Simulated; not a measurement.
FeSe2 (Pnnm) from a database structure was relaxed with 4 functionals in a PAW code, cell and atoms free, the symmetry of the start kept (meshes: PBE 6×4×6, r2SCAN 6×4×6, PBEsol 6×4×6, LDA 6×4×6). (Simulation; spin polarisation is off.)

The r2SCAN result:
```
CELL_PARAMETERS angstrom
4.78256 0.00000 0.00000
0.00000 5.75935 0.00000
0.00000 0.00000 3.58294
ATOMIC_POSITIONS crystal
Fe 0.00000 0.00000 0.00000
Fe 0.50000 0.50000 0.50000
Se 0.21340 0.36973 0.00000
Se 0.78660 0.63027 0.00000
Se 0.71340 0.13027 0.50000
Se 0.28660 0.86973 0.50000
```

Space group Pnnm (No. 58), orthorhombic; a = 4.783 Å, b = 5.759 Å, c = 3.583 Å in the conventional setting, 16.45 Å³ an atom. Around Fe lie 6 Se at 2.36–2.38 Å; around Se lie 3 Fe at 2.36–2.38 Å and 1 Se at 2.53 Å.

Q: Order the functionals by the relaxed volume, smallest first.
A. PBE
B. PBEsol
C. LDA
D. r2SCAN

A: C (15.50 Å³/atom), B (15.88 Å³/atom), D (16.45 Å³/atom), A (16.65 Å³/atom).

Q: What lattice does PBEsol give?

A: a = 4.722 Å, b = 5.689 Å, c = 3.546 Å; the volume differs by -3.5 % from r2SCAN's. Fe is surrounded by 6 Se at 2.33–2.34 Å; Se is surrounded by 3 Fe at 2.33–2.34 Å and 1 Se at 2.56 Å.

Q: How does the cell change with PBE?

A: a = 4.803 Å, b = 5.777 Å, c = 3.600 Å; the volume differs by +1.2 % from r2SCAN's. Around Fe lie 6 Se at 2.37–2.38 Å; around Se lie 3 Fe at 2.37–2.38 Å and 1 Se at 2.60 Å.

Q: Held at the r2SCAN cell, what mean stress do LDA and PBE find, and does its sign point to their own minimum?

A: Yes. LDA -7.90 GPa, and its relaxed volume is -5.7 % from r2SCAN's; PBE +1.37 GPa, and its relaxed volume is +1.2 % from r2SCAN's. Compression counts positive, so a positive stress asks for a larger cell.

Wall time of the runs with 6 atoms in the input: LDA single point, 7 s; PBE band structure, 11 s; PBE relaxation, 25 s; LDA relaxation, 28 s; PBEsol relaxation, 29 s; r2SCAN relaxation, 54 s. They ran on 2 threads of AMD EPYC 7R13 (Zen 3). Launch command: `dft run input.yaml --threads 2 --pin off --max-ram 18432MiB --backend cpu --events-out ev --progress --plain --runs-dir out`. The times give a sense of scale, and aren't a controlled comparison. The hosts were shared, so the times are rough. The program was a development build.
